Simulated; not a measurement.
# ZrO2 (P2_1/c): settings compared, part 2 of 3

Earlier steps stand in the parts before.

## (3) Single point, revPBE, 11.03 Å³/atom (volume scaled by 0.94)

input.yaml

```yaml
crystal:
  lattice:
    - [5.0435949979, 0.0, 0.0]
    - [0.0, 5.0961008134, 0.0]
    - [-0.8304556868, 0.0, 5.1478805149]
  atoms:
    - { symbol: Zr, position: [0.2762, 0.4603, 0.709] }
    - { symbol: Zr, position: [0.7238, 0.9603, 0.791] }
    - { symbol: Zr, position: [0.7238, 0.5397, 0.291] }
    - { symbol: Zr, position: [0.2762, 0.0397, 0.209] }
    - { symbol: O, position: [0.0694, 0.1685, 0.8463] }
    - { symbol: O, position: [0.9306, 0.6685, 0.6537] }
    - { symbol: O, position: [0.9306, 0.8315, 0.1537] }
    - { symbol: O, position: [0.0694, 0.3315, 0.3463] }
    - { symbol: O, position: [0.449, 0.7441, 0.9792] }
    - { symbol: O, position: [0.551, 0.2441, 0.5208] }
    - { symbol: O, position: [0.551, 0.2559, 0.0208] }
    - { symbol: O, position: [0.449, 0.7559, 0.4792] }
hamiltonian:
  xc: revpbe
  pseudopotentials: { kind: paw }
kpoints:
  mp_grid: { grid: [5, 5, 5] }
scf:
  occupations: { method: fermi_dirac, width: 0.05 }
output:
  forces: true
  stress: true
  eigenvalues: true
  write_density: true
  write_potential: true
  elf: true
  volumetric_format: npy
```

Potentials or basis: built-in PAW.

The run is started by

```
$ dft run input.yaml --threads 2 --pin off --max-ram 5120MiB --backend cpu --events-out ev --progress --plain --runs-dir out
```

Log:

```text
Warning: RAYON_NUM_THREADS=2 ignored (pool sized by the plan → 2); use --threads N
Engine: dft, aarch64-unknown-linux-gnu
Pseudopotentials: kind: paw
Pseudopotential: Zr, paw, valence charge 12, recommended cutoff 420 eV (normal), Zr.paw
[... 69 lines left out ...]
       25.574267       0.000000       0.746737
        0.000000      26.291693       0.000000
        0.746737       0.000000      24.301436
  P = ⅓ Tr σ = 25.3891 GPa (253.891 kbar)
--- Band table (eV; the first three rows and the last of 39) ---
  k-point 0: bands = ["-35.6721", "-35.5871", "-35.5760", "-35.5759", "-14.5681", "-14.4994", "-14.4809", "-14.0310", "-13.9290", "-13.8517", "-13.7741", "-13.7348", "-13.6897", "-13.6363", "-13.5946", "-13.4936", "-6.3316", "-5.3364", "-5.1461", "-4.9913", "-4.3727", "-4.1909", "-3.9076", "-3.7810", "6.2553", "6.2922", "6.7348", "6.9143", "6.9703", "7.2853", "8.2514", "8.3783", "8.6885", "8.8835", "8.9387", "8.9654", "9.6597", "9.6624", "9.6871", "9.7665", "9.8757", "10.3277", "10.4602", "10.7480", "10.9301", "11.1024", "11.3853", "11.5329", "15.8666", "16.2400", "16.5508", "16.8575", "16.9427", "17.3873", "17.4797", "17.8421", "17.8574", "18.4920", "18.5428", "18.6496"]
  k-point 1: bands = ["-35.6638", "-35.5943", "-35.5768", "-35.5762", "-14.5223", "-14.4515", "-14.4073", "-14.0862", "-14.0077", "-13.8077", "-13.7669", "-13.7656", "-13.6964", "-13.6365", "-13.6063", "-13.5760", "-6.1416", "-5.2810", "-5.1196", "-4.9238", "-4.4215", "-4.2977", "-4.0256", "-3.8404", "6.3921", "6.4597", "6.8423", "7.0160", "7.2030", "7.4739", "8.1051", "8.3390", "8.4771", "8.7837", "8.9084", "9.1317", "9.2455", "9.5199", "9.5799", "9.8989", "9.9864", "10.1389", "10.3939", "10.7021", "10.8860", "11.0694", "11.2511", "11.3714", "15.9257", "16.2471", "16.3498", "16.8097", "17.2014", "17.4003", "17.6827", "17.7783", "18.0535", "18.2002", "18.6551", "19.0096"]
  k-point 2: bands = ["-35.6422", "-35.6155", "-35.5770", "-35.5766", "-14.3913", "-14.3346", "-14.2539", "-14.1862", "-14.1487", "-13.9210", "-13.7505", "-13.7355", "-13.7267", "-13.6932", "-13.6336", "-13.6308", "-5.6608", "-5.1498", "-5.1231", "-5.0667", "-4.4393", "-4.2926", "-4.2696", "-4.0395", "6.6718", "6.9043", "7.0480", "7.2716", "7.7274", "7.7682", "7.9423", "8.0023", "8.0695", "8.7104", "8.7210", "8.8792", "9.0139", "9.3841", "9.4247", "9.8874", "9.9441", "10.1488", "10.1854", "10.7044", "10.8151", "10.9501", "11.0572", "11.1500", "16.0513", "16.2009", "16.3493", "16.5296", "17.4298", "17.4446", "17.9162", "17.9645", "18.0935", "18.1216", "18.7540", "18.9628"]
  k-point 38: bands = ["-35.6281", "-35.6141", "-35.5867", "-35.5821", "-14.4867", "-14.4443", "-14.3531", "-14.2655", "-14.0021", "-13.8679", "-13.7773", "-13.7296", "-13.6595", "-13.6352", "-13.5977", "-13.5706", "-5.6215", "-5.3687", "-5.1299", "-5.0529", "-4.4125", "-4.3487", "-4.0527", "-4.0103", "6.8537", "7.0100", "7.2247", "7.2903", "7.3942", "7.7093", "7.8702", "7.9071", "8.2908", "8.6991", "8.8383", "9.1398", "9.2092", "9.2853", "9.6400", "9.9027", "9.9437", "10.2726", "10.3177", "10.3684", "10.6071", "10.7113", "10.7980", "10.9031", "16.0079", "16.1516", "16.4323", "16.6914", "17.2008", "17.2521", "17.4083", "17.5491", "17.8345", "18.0628", "18.6569", "18.9452"]
```

v_z.tsv:

```text
# z_ang	v_es[eV]	v_tot[eV]
# format = dft-planar-average/11
# xc	revpbe
# density_cutoff_ev	1680
# datasets	Zr=:simpson_from_first_knot:soft:shift=254339	O=:simpson_from_first_knot:soft:shift=113481
# lattice	5.043594998	0.000000000	0.000000000
# lattice	0.000000000	5.096100813	0.000000000
# lattice	-0.830455687	0.000000000	5.147880515
# sites	12
# site	40	0.804247856	2.345735204	3.649847285
# site	40	2.993663611	4.893785611	4.071973487
# site	40	3.408891455	2.750365609	1.498033230
# site	40	1.219475700	0.202315202	1.075907028
# site	8	-0.352789155	0.858692987	4.356651280
# site	8	4.150700623	3.406743394	3.365169493
# site	8	4.565928466	4.237407826	0.791229235
# site	8	0.062438689	1.689357420	1.782711022
# site	8	1.451391946	3.792008615	5.040804600
# site	8	2.346519522	1.243958209	2.681016172
# site	8	2.761747366	1.304092198	0.107075915
# site	8	1.866619789	3.852142605	2.466864343
0.000000	8.911808e0	-1.778432e0
0.144845	8.748625e0	-2.012006e0
0.289691	8.188663e0	-2.729011e0
0.434536	7.390418e0	-3.721272e0
0.579382	6.339743e0	-4.968759e0
0.724227	4.962883e0	-6.573143e0
[... 28 lines left out ...]
4.924744	8.188663e0	-2.729011e0
5.069589	8.748625e0	-2.012006e0
```

Run time: 14 s. Hardware: 2 threads of Arm Neoverse V1, shared host; peak memory 0.55 GiB.

What came out:

```yaml
Free_energy: -21324.3220 eV
Pressure: 25.4 GPa
Largest_force: 0.466 eV/Å
Band_gap_on_the_k_mesh: 3.97 eV, indirect (least direct gap 4.00 eV)
```

Caveat: odd divisions of the mesh miss points on the zone boundary, where band edges often lie, so the gap on the mesh can be too wide; the pressure holds a Pulay correction of +0.7 GPa for the finite cutoff; the PAW data sets come from PBE, with cores solved anew for the run's functional, which leaves a small shift of forces and pressure.

## (4) Single point, revPBE, 11.26 Å³/atom (volume scaled by 0.96)

Changes to input.yaml since step 3:

```diff
@@ -2,5 +2,5 @@
   lattice:
-    - [5.0435949979, 0.0, 0.0]
-    - [0.0, 5.0961008134, 0.0]
-    - [-0.8304556868, 0.0, 5.1478805149]
+    - [5.0791144428, 0.0, 0.0]
+    - [0.0, 5.1319900297, 0.0]
+    - [-0.836304159, 0.0, 5.184134389]
   atoms:
```

The run is started by

```
$ dft run input.yaml --threads 2 --pin off --max-ram 5120MiB --backend cpu --events-out ev --progress --plain --runs-dir out
```

Wall time 14 s (2 threads of Arm Neoverse V1, shared host); peak memory 0.56 GiB.

It converged, with:

```
Free energy            : -21324.7114 eV
Pressure               : 19.0 GPa
Largest force          : 0.327 eV/Å
Band gap on the k mesh : 3.89 eV, indirect (least direct gap 3.93 eV)
```

Caveat: odd divisions of the mesh miss points on the zone boundary, where band edges often lie, so the gap on the mesh can be too wide; the pressure holds a Pulay correction of +0.6 GPa for the finite cutoff; the PAW data sets come from PBE, with cores solved anew for the run's functional, which leaves a small shift of forces and pressure.

## (5) Single point, revPBE, 11.50 Å³/atom (volume scaled by 0.98)

Changes to input.yaml since step 4:

```diff
@@ -2,5 +2,5 @@
   lattice:
-    - [5.0791144428, 0.0, 0.0]
-    - [0.0, 5.1319900297, 0.0]
-    - [-0.836304159, 0.0, 5.184134389]
+    - [5.1141439252, 0.0, 0.0]
+    - [0.0, 5.1673841829, 0.0]
+    - [-0.8420719561, 0.0, 5.2198881698]
   atoms:
```

The run is started by

```
$ dft run input.yaml --threads 2 --pin off --max-ram 5120MiB --backend cpu --events-out ev --progress --plain --runs-dir out
```

Wall time 15 s (2 threads of Arm Neoverse V1, shared host); peak memory 0.56 GiB.

The run converged. Its results:

```
Free energy            : -21324.9939 eV
Pressure               : 13.3 GPa
Largest force          : 0.212 eV/Å
Band gap on the k mesh : 3.81 eV, indirect (least direct gap 3.86 eV)
```

Caveat: odd divisions of the mesh miss points on the zone boundary, where band edges often lie, so the gap on the mesh can be too wide; the pressure holds a Pulay correction of +0.6 GPa for the finite cutoff; the PAW data sets come from PBE, with cores solved anew for the run's functional, which leaves a small shift of forces and pressure.

## (6) Single point, revPBE, 11.73 Å³/atom

Changes to input.yaml since step 5:

```diff
@@ -2,5 +2,5 @@
   lattice:
-    - [5.1141439252, 0.0, 0.0]
-    - [0.0, 5.1673841829, 0.0]
-    - [-0.8420719561, 0.0, 5.2198881698]
+    - [5.1487, 0.0, 0.0]
+    - [0.0, 5.2023, 0.0]
+    - [-0.8477618041, 0.0, 5.2551587544]
   atoms:
@@ -29,5 +29 @@
   eigenvalues: true
-  write_density: true
-  write_potential: true
-  elf: true
-  volumetric_format: npy
```

Potentials or basis: built-in PAW.

The run is started by

```
$ dft run input.yaml --threads 2 --pin off --max-ram 5120MiB --backend cpu --events-out ev --progress --plain --runs-dir out
```

It took 11 s on 2 threads of Arm Neoverse V1, shared host; peak memory 0.56 GiB.

Results (log left out):

```
Free energy            : -21325.1805 eV
Pressure               : 8.1 GPa
Largest force          : 0.148 eV/Å
Band gap on the k mesh : 3.73 eV, indirect (least direct gap 3.79 eV)
```

Caveat: odd divisions of the mesh miss points on the zone boundary, where band edges often lie, so the gap on the mesh can be too wide; the pressure holds a Pulay correction of +0.6 GPa for the finite cutoff; the PAW data sets come from PBE, with cores solved anew for the run's functional, which leaves a small shift of forces and pressure.

## (7) Single point, revPBE, 11.96 Å³/atom (volume scaled by 1.02)

Changes to input.yaml since step 6:

```diff
@@ -2,5 +2,5 @@
   lattice:
-    - [5.1487, 0.0, 0.0]
-    - [0.0, 5.2023, 0.0]
-    - [-0.8477618041, 0.0, 5.2551587544]
+    - [5.1827983447, 0.0, 0.0]
+    - [0.0, 5.2367533219, 0.0]
+    - [-0.8533762843, 0.0, 5.2899621445]
   atoms:
```

The run is started by

```
$ dft run input.yaml --threads 2 --pin off --max-ram 5120MiB --backend cpu --events-out ev --progress --plain --runs-dir out
```

It took 11 s on 2 threads of Arm Neoverse V1, shared host; peak memory 0.56 GiB.

The run converged. Its results:

```yaml
Free_energy: -21325.2800 eV
Pressure: 3.4 GPa
Largest_force: 0.176 eV/Å
Band_gap_on_the_k_mesh: 3.66 eV, indirect (least direct gap 3.72 eV)
```

Caveat: odd divisions of the mesh miss points on the zone boundary, where band edges often lie, so the gap on the mesh can be too wide; the pressure holds a Pulay correction of +0.6 GPa for the finite cutoff; the PAW data sets come from PBE, with cores solved anew for the run's functional, which leaves a small shift of forces and pressure.

## (8) Single point, revPBE, 12.20 Å³/atom (volume scaled by 1.04)

Changes to input.yaml since step 7:

```diff
@@ -2,5 +2,5 @@
   lattice:
-    - [5.1827983447, 0.0, 0.0]
-    - [0.0, 5.2367533219, 0.0]
-    - [-0.8533762843, 0.0, 5.2899621445]
+    - [5.2164538224, 0.0, 0.0]
+    - [0.0, 5.2707591665, 0.0]
+    - [-0.858917844, 0.0, 5.3243135106]
   atoms:
@@ -29 +29,5 @@
   eigenvalues: true
+  write_density: true
+  write_potential: true
+  elf: true
+  volumetric_format: npy
```

The run is started by

```
$ dft run input.yaml --threads 2 --pin off --max-ram 5120MiB --backend cpu --events-out ev --progress --plain --runs-dir out
```

Run time: 15 s. Hardware: 2 threads of Arm Neoverse V1, shared host; peak memory 0.58 GiB.

It converged, with:

```
Free energy            : -21325.3008 eV
Pressure               : -0.9 GPa
Largest force          : 0.256 eV/Å
Band gap on the k mesh : 3.59 eV, indirect (least direct gap 3.65 eV)
```

Caveat: odd divisions of the mesh miss points on the zone boundary, where band edges often lie, so the gap on the mesh can be too wide; the pressure holds a Pulay correction of +0.6 GPa for the finite cutoff; the PAW data sets come from PBE, with cores solved anew for the run's functional, which leaves a small shift of forces and pressure.

## (9) Single point, revPBE, 12.43 Å³/atom (volume scaled by 1.06)

Changes to input.yaml since step 8:

```diff
@@ -2,5 +2,5 @@
   lattice:
-    - [5.2164538224, 0.0, 0.0]
-    - [0.0, 5.2707591665, 0.0]
-    - [-0.858917844, 0.0, 5.3243135106]
+    - [5.2496805388, 0.0, 0.0]
+    - [0.0, 5.3043317861, 0.0]
+    - [-0.8643888058, 0.0, 5.3582272499]
   atoms:
@@ -29,5 +29 @@
   eigenvalues: true
-  write_density: true
-  write_potential: true
-  elf: true
-  volumetric_format: npy
```

Potentials or basis: built-in PAW.

The run is started by

```
$ dft run input.yaml --threads 2 --pin off --max-ram 5120MiB --backend cpu --events-out ev --progress --plain --runs-dir out
```

Wall time 11 s (2 threads of Arm Neoverse V1, shared host); peak memory 0.58 GiB.

The run converged. Its results:

| Quantity | Value |
| --- | --- |
| Free energy | -21325.2510 eV |
| Pressure | -4.7 GPa |
| Largest force | 0.346 eV/Å |
| Band gap on the k mesh | 3.52 eV, indirect (least direct gap 3.58 eV) |

Caveat: odd divisions of the mesh miss points on the zone boundary, where band edges often lie, so the gap on the mesh can be too wide; the pressure holds a Pulay correction of +0.6 GPa for the finite cutoff; the PAW data sets come from PBE, with cores solved anew for the run's functional, which leaves a small shift of forces and pressure.

## (10) Equation of state, revPBE

No new run: the results of the series are fitted here.

What came out:

- Equilibrium volume: 12.15 Å³/atom
- Bulk modulus at fixed shape and positions: 214 GPa
- Pressure derivative of the bulk modulus: 4.2

Energy against volume, from the lowest point:
```
volume (Å³/atom)  energy (meV/atom)
          11.026              81.57
          11.261              49.12
          11.495              25.58
          11.730              10.03
          11.965               1.74
          12.199               0.00
          12.434               4.15
```

Caveat: the potentials were made for another functional, which shifts forces and pressure; the cell was scaled at fixed shape and fractional positions, which overstates the stiffness of a crystal with free parameters, most of all of layers and chains.

(Part 2 of 3 ends here.)
